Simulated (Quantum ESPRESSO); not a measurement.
The system is CSO.

```
S O C
1.0
     3.29399    1.90179    2.02352
    -3.29399    1.90179    2.02352
     0.00000   -3.80357    2.02352
S O C
1 1 1
Direct
  0.54100 0.54100 0.54100
  0.99149 0.99149 0.99149
  0.79770 0.79770 0.79770
```

The cell comes from a database or a generator and needn't be the stable form of this composition.

Base run:

| Property | Result |
| --- | --- |
| Program | Quantum ESPRESSO 7.5 |
| Functional | PBEsol |
| Potentials or basis | PseudoDojo 0.4.1 SR PBEsol standard |
| Cutoff | 1143 eV |
| Density cutoff | 4572 eV |
| k mesh | 4 × 4 × 4 |
| Occupations | fixed |
| Spin | no spin polarisation |

Its results: band gap on the k mesh, mean-field level 4.94 eV, indirect (least direct gap 5.06 eV).

Problem. The run is repeated on the same cell with these changes: functional from PBEsol to LDA; potentials or basis from PseudoDojo 0.4.1 SR PBEsol standard to PseudoDojo 0.4.1 SR LDA standard. What comes out?

Solution. Band gap on the k mesh, mean-field level 4.85 eV, indirect (least direct gap 4.98 eV).

A k mesh can miss the band edges.

Not every run made on this cell is shown here.

Wall time of the runs with 3 atoms in the input: PBEsol single point, 55 s on one thread of Intel Xeon 6975P-C (Granite Rapids); LDA single point, 1.8 min on one thread of Intel Xeon Platinum 8259CL (Skylake/Cascade Lake). The times give a sense of scale, and aren't a controlled comparison. The hosts were shared with other jobs.
